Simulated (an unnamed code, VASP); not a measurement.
**CuCl in VASP and in the unnamed code**

The input INCAR:

```
SYSTEM = CuCl
  PREC = Accurate
  ENCUT = 520
  EDIFF = 1E-7
  ISMEAR = -1
  SIGMA = 0.05
  LREAL = .False.
  LASPH = .True.
  NELM = 100
  ALGO = Normal
  ISIF = 2
  LWAVE = .False.
  LCHARG = .False.
  GGA = PS
  NBANDS = 26
```

File KPOINTS:

```
Automatic mesh
0
Gamma
  8 8 4
  0 0 0
```

POSCAR

```
CuCl
1.0
    3.8571556843      0.0000000000      0.0000000000
   -1.9285778421      3.3403948089      0.0000000000
    0.0000000000      0.0000000000      6.3332326069
Cu Cl
2 2
Direct
    0.6666666667      0.3333333333      0.5000000000
    0.3333333333      0.6666666667      0.0000000000
    0.6666666667      0.3333333333      0.8850000000
    0.3333333333      0.6666666667      0.3850000000
```

input.yaml

```yaml
crystal:
  lattice:
    - [3.8571556843, 0.0, 0.0]
    - [-1.9285778421, 3.3403948089, 0.0]
    - [0.0, 0.0, 6.3332326069]
  atoms:
    - { symbol: Cu, position: [0.6666666667, 0.3333333333, 0.5] }
    - { symbol: Cu, position: [0.3333333333, 0.6666666667, 0.0] }
    - { symbol: Cl, position: [0.6666666667, 0.3333333333, 0.885] }
    - { symbol: Cl, position: [0.3333333333, 0.6666666667, 0.385] }
hamiltonian:
  xc: pbesol
  pseudopotentials: { kind: paw }
kpoints:
  mp_grid: { grid: [8, 8, 4] }
scf:
  occupations: { method: fermi_dirac, width: 0.05 }
output:
  forces: true
  stress: true
  eigenvalues: true
```

Change from the starting cell: volume scaled by 0.96.

Alike in both runs: task single point; functional PBEsol; k mesh 8 × 8 × 4; occupations fermi-dirac, width 0.05 eV; no spin polarisation.

```csv
,VASP,unnamed code
version,VASP 6.6.1,unnamed code
potentials or method,"VASP PAW PBE potentials, release 64 (Cu, Cl)",unnamed-code PAW
plane-wave cutoff (eV),520,420
valence electrons in the cell,36,52
```

VASP gave:

| Property | Result |
| --- | --- |
| gap on the k mesh at the Fermi level (eV) | 0.40 |
| least direct gap on the mesh (eV) | 0.40 |
| pressure (GPa) | -4.4 |
| largest component of the traceless stress (GPa) | 0.39 |
| rms of the force components (eV/Å) | 0.037 |

Problem. Estimate the unnamed code's values.

Solution. gap on the k mesh at the Fermi level (eV): 0.40; least direct gap on the mesh (eV): 0.40; pressure (GPa): -4.6; largest component of the traceless stress (GPa): 0.36; rms of the force components (eV/Å): 0.035.

Atom by atom the forces differ by 0.002 eV/Å (rms over components). With one functional, cell and mesh, what is left measures potentials, basis and numerics. The two sets of potentials don't hold the same shells in valence.

Caveats: the PAW data sets were made with another functional, which shifts forces and pressure a little (VASP); the PAW data sets come from PBE, with cores solved anew for the run's functional, which leaves a small shift of forces and pressure (unnamed code).

Run times:

|  | VASP | unnamed code |
| --- | --- | --- |
| wall time | not given | 5.7 s |
| run on | 1 core | 1 thread |
| processor | Intel Xeon Platinum 8488C (Sapphire Rapids) | Intel Xeon at 2.3 GHz |
| launch command | `mpirun -np 1 vasp_std > vasp.out` | `dft run input.yaml --threads 1 --pin off --max-ram 3584MiB --backend cpu --events-out ev --progress --plain --runs-dir out` |

Each time is that of a single run on a host shared with other jobs, which can slow it. A run may also have computed things that aren't shown. The unnamed code was a development build.
